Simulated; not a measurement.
LaGe3Rh:

```
La Rh Ge
1.0
    -2.21609    2.21609    5.05065
     2.21609   -2.21609    5.05065
     2.21609    2.21609   -5.05065
La Rh Ge
1 1 3
Direct
  0.57868 0.57868 0.00000
  0.23888 0.23888 0.00000
  0.00038 0.00038 0.00000
  0.84193 0.34193 0.50000
  0.34193 0.84193 0.50000
```

The cell is a database's computed one.

A run of the program on this cell left the log below. Logs are shortened: lines on timing, memory, paths and dates and some standing lists are left out, and cuts for length are marked.

```text
Warning: RAYON_NUM_THREADS=2 ignored (pool sized by the plan → 2); use --threads N
scf.n_extra_bands = 12 over 35 filled bands (N_el = 70.0): the run solves 47 bands
Engine: dft, x86_64-unknown-linux-gnu
Pseudopotentials: kind: paw
Pseudopotential: La, paw, valence charge 11, recommended cutoff 420 eV (normal), La.paw
Pseudopotential: Rh, paw, valence charge 17, recommended cutoff 420 eV (normal), Rh.paw
Pseudopotential: Ge, paw, valence charge 14, recommended cutoff 420 eV (normal), Ge.paw
Functional definition: BLYP
  parameter beta = 0.0042
  parameter a = 0.04918
  parameter b = 0.132
  parameter c = 0.2533
  parameter d = 0.349
  exchange = b88_x(beta = beta)
  correlation = lyp_c(a = a, b = b, c = c, d = d)
Crystal: 5 atoms, lattice volume = 99.217 Å³
Basis set: ecut = 420 eV, 1961 PW (Γ), exchange–correlation on 80×80×80 points (8 copies of the dense FFT grid, shifted against one another)
Bands: 47, of which v1, the nominal top of the filled ones, is band 35 counted from 1 (34 counted from 0)
Symmetry: 8 space group operations
Space group: I4mm (ITA 107), of the structure as read, at distance tolerance 4.6e-5 Å
k-points: 75 of 729 (time reversal used)
Non-local potential: La, projectors of the file, l = 0: 3, l = 1: 2, l = 2: 2, l = 3: 3
Non-local potential: Rh, projectors of the file, l = 0: 3, l = 1: 2, l = 2: 2, l = 3: 1
Non-local potential: Ge, projectors of the file, l = 0: 2, l = 1: 2, l = 2: 3, l = 3: 1
PAW form: soft (Blöchl's): semilocal exchange-correlation on the pseudo side does not see the compensation charge
[... 29 lines left out ...]
  E_band       = -449.116679
  E_kinetic    = 1107.972740
  E_local      = -9535.406865  (includes V_loc(G=0)·N_el)
  E_nonlocal   = 1691.543499
  E_hartree    = 4082.181174
  E_xc         = -581.980548
  E_vxc        = -611.210641  (∫ρ·V_xc dr)
  E_paw        = -15135.846092  (= ΣΔE_a)
  E_vpaw       = -1266.372715  (= ΣTr[D̂ρ^β])
  E_aug_tail   = 0.001650  (compensation charges beyond the density's cutoff)
  E_ewald      = -7233.715045
  E_core_change = 0.507926  (= ΣΔE_core)
  E_smearing   = -0.013879  (= −TS)
  E_closure    = -0.000000  (closes the sum)
  Σ components = -25604.755441   (vs F -25604.755441, Δ=0.00e0)
--- Forces (eV/Å), atoms counted from 1 ---
  atom   1  La     0.00000000     0.00000000     0.11161983
  atom   2  Rh    -0.00000000     0.00000000    -0.15313281
  atom   3  Ge     0.00000000    -0.00000000    -0.04059925
  atom   4  Ge    -0.00000000     0.00000000     0.04101399
  atom   5  Ge     0.00000000    -0.00000000     0.04101399
  max |Σ_I F_I| component: 8.42e-5 eV/Å
--- Stress (GPa, compression-positive) ---
        8.351960       0.000000       0.000000
        0.000000       8.351960       0.000000
        0.000000       0.000000       7.892532
  P = ⅓ Tr σ = 8.1988 GPa (81.988 kbar)
--- Band table (eV; the first three rows and the last of 75) ---
  k-point 0: bands = ["-64.3067", "-32.2489", "-32.2489", "-32.2335", "-18.8181", "-10.5321", "-10.5242", "-10.4969", "-10.4969", "-10.4927", "-10.4205", "-10.4163", "-10.3991", "-10.3991", "-10.3990", "-10.3462", "-10.3206", "-10.3068", "-10.2935", "-10.2935", "-2.6111", "-2.4620", "-2.4620", "2.3278", "6.8709", "6.9265", "9.6506", "9.6506", "10.8519", "11.1382", "11.5799", "11.7458", "12.7117", "12.7117", "14.2908", "14.2908", "15.0939", "15.5792", "15.9446", "15.9488", "15.9488", "16.0660", "16.0831", "16.5342", "16.5342", "16.8403", "18.2527"]
  k-point 1: bands = ["-64.3067", "-32.2490", "-32.2490", "-32.2334", "-18.8158", "-10.5309", "-10.5182", "-10.4979", "-10.4950", "-10.4941", "-10.4267", "-10.4140", "-10.4033", "-10.3997", "-10.3971", "-10.3454", "-10.3208", "-10.3085", "-10.2939", "-10.2935", "-2.6056", "-2.4969", "-2.4839", "2.5354", "6.6032", "6.8668", "9.4398", "9.7888", "11.0563", "11.4500", "11.5408", "11.6665", "12.8435", "12.9138", "13.3299", "13.8488", "15.5202", "15.7246", "15.9228", "15.9286", "15.9655", "16.0798", "16.1033", "16.2554", "16.7497", "17.5787", "17.7895"]
  k-point 2: bands = ["-64.3067", "-32.2495", "-32.2495", "-32.2332", "-18.8101", "-10.5281", "-10.5040", "-10.5027", "-10.4945", "-10.4911", "-10.4427", "-10.4129", "-10.4072", "-10.3993", "-10.3941", "-10.3438", "-10.3198", "-10.3116", "-10.2959", "-10.2939", "-2.6040", "-2.5573", "-2.5391", "3.0951", "6.0076", "6.7237", "9.3098", "10.0883", "10.8425", "11.1209", "11.5695", "12.0730", "12.4533", "12.7832", "13.2182", "14.1540", "15.5926", "15.8167", "15.8771", "15.9514", "15.9966", "16.0819", "16.1770", "16.2587", "16.9005", "17.4052", "17.8402"]
  k-point 74: bands = ["-64.3067", "-32.2490", "-32.2489", "-32.2336", "-18.8157", "-10.5321", "-10.5210", "-10.4969", "-10.4966", "-10.4933", "-10.4237", "-10.4124", "-10.4009", "-10.4001", "-10.3990", "-10.3460", "-10.3201", "-10.3088", "-10.2934", "-10.2929", "-2.7203", "-2.5008", "-2.4655", "3.0828", "5.9260", "6.6337", "9.9779", "10.1419", "10.1891", "11.4928", "11.5030", "11.8439", "12.2801", "14.4302", "14.6976", "15.2102", "15.3823", "15.5416", "15.7449", "15.8917", "15.9934", "16.0098", "16.1778", "16.1828", "16.2308", "16.7668", "16.7971"]
```

Task: What input gives this log?

Result: Band structure with BLYP, no spin polarisation. The files as run (others can give the same):

input.yaml
```yaml
crystal:
  lattice:
    - [-2.2160949951, 2.2160949951, 5.0506525313]
    - [2.2160949951, -2.2160949951, 5.0506525313]
    - [2.2160949951, 2.2160949951, -5.0506525313]
  atoms:
    - { symbol: La, position: [0.57868442, 0.57868442, 0.0] }
    - { symbol: Rh, position: [0.23887923, 0.23887923, 0.0] }
    - { symbol: Ge, position: [0.00037862, 0.00037862, 0.0] }
    - { symbol: Ge, position: [0.84192515, 0.34192515, 0.5] }
    - { symbol: Ge, position: [0.34192515, 0.84192515, 0.5] }
hamiltonian:
  xc: blyp
  pseudopotentials: { kind: paw }
kpoints:
  mp_grid: { grid: [9, 9, 9] }
  band_path:
    path:
      - [[0.0, 0.0, 0.0], [0.0, 0.0, 0.5], [-0.0962613099, 0.0962613099, 0.5], [-0.298130655, 0.298130655, 0.298130655], [0.0, 0.0, 0.0], [0.5, 0.5, -0.5], [0.298130655, 0.701869345, -0.298130655], [0.0, 0.5, 0.0], [0.25, 0.25, 0.25], [0.5, 0.5, -0.0962613099], [0.5, 0.5, -0.5]]
      - [[0.0, 0.0, 0.5], [0.25, 0.25, 0.25]]
    npoints: 14
scf:
  occupations: { method: fermi_dirac, width: 0.05 }
  n_extra_bands: 12
output:
  forces: true
  stress: true
  eigenvalues: true
  fatbands: false
```

Potentials or basis: built-in PAW.
Launch:
```sh
$ dft run input.yaml --threads 2 --pin off --max-ram 5632MiB --backend cpu --events-out ev --progress --plain --runs-dir out
```

Caveat: spin-orbit coupling is left out, which moves the levels of the heavy elements; the PAW data sets come from PBE, with cores solved anew for the run's functional, which leaves a small shift of forces and pressure.

Timing: the BLYP band structure behind this (5 atoms in its input) took 17 s of wall time on 2 threads of Intel Xeon 6975P-C (Granite Rapids), with a peak memory of 0.68 GiB. The host was shared with other jobs. The program was a development build.
